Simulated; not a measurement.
**KBr with Li replacing K — gradients around a point defect**

Defect: Li replacing K, neutral cell, 32 atoms; a supercell of KBr (CsCl type, Pm-3m) built from a computed structure from the Materials Project (it need not be an observed phase), with the ions relaxed around the defect (PBE).

Space group Fm-3m (No. 225); a = 16.1740 Å.

```
site  Wyckoff  site symmetry       x       y       z
  Li       4a           m-3m  0.0000  0.0000  0.0000
  K2      24d           m.mm  0.0000  0.2500  0.2500
  K5       8c           -43m  0.2500  0.2500  0.2500
  K8      24e           4m.m  0.2465  0.5000  0.5000
 K12       4b           m-3m  0.5000  0.5000  0.5000
Br17      32f            .3m  0.1214  0.1214  0.1214
Br21      32f            .3m  0.3740  0.3740  0.3740
```

One atom of each set is listed; the run and its k-mesh use a cell of 32 atoms with edges of 11.44, 11.44, 11.44 Å.

All values are calculated (DFT, PBE, plane waves and PAW, scalar-relativistic, 420 eV cutoff, Γ-centred 2×2×2 k-points, Fermi–Dirac smearing 0.01 eV), not measured.

C_Q = eQV_zz/h, which is 24.18 MHz for Q = 1 b and V_zz = 10²¹ V/m²; η = (V_xx − V_yy)/V_zz.

Moments used: Q(7Li) = -40.10 mb; Q(79Br) = 308.7 mb; Q(39K) = 60.30 mb.

Problem. List the sites by distance from the defect with their parameters.

Solution. The run is not spin-polarised.

| site | atoms alike | distance (Å) | V_zz (10²¹ V/m²) | η | C_Q (MHz) |
| --- | --- | --- | --- | --- | --- |
| Li | 1 | 0.00 | 0.00 | – | 0 |
| Br17 | 8 | 3.40 | 2.35 | 0.00 | 17.5 |
| K8 | 6 | 3.99 | -0.18 | 0.00 | -0.259 |
| K2 | 6 | 5.72 | -0.12 | 0.60 | -0.172 |
| Br21 | 8 | 6.70 | 0.39 | 0.00 | 2.90 |
| K5 | 2 | 7.00 | 0.00 | – | 0 |
| K12 | 1 | 8.09 | 0.00 | – | 0 |

In the pure host every site is cubic and has no gradient, so all of these come from the defect and its images.

The impurity has 8 Br at 3.40 Å.

The defect repeats with the cell of 32 atoms, so it feels its images. K2, Br21, K5 and K12 lie about as near to a second image as to the first, so V_zz and η there (zeros too) aren't those beside a lone defect. The relaxation keeps the site symmetry m-3m of the start, so the impurity can't leave its site; a start off the site could end lower.

Run time: the run behind this (32 atoms in its input) took 54 s of wall time on one thread of Intel Xeon 6975P-C (Granite Rapids). Launch command: `dft run input.yaml --threads 1 --pin off --max-ram 3072MiB --backend cpu --events-out ev --progress --plain --runs-dir out`. The machine was shared with other jobs. The program was a development build.
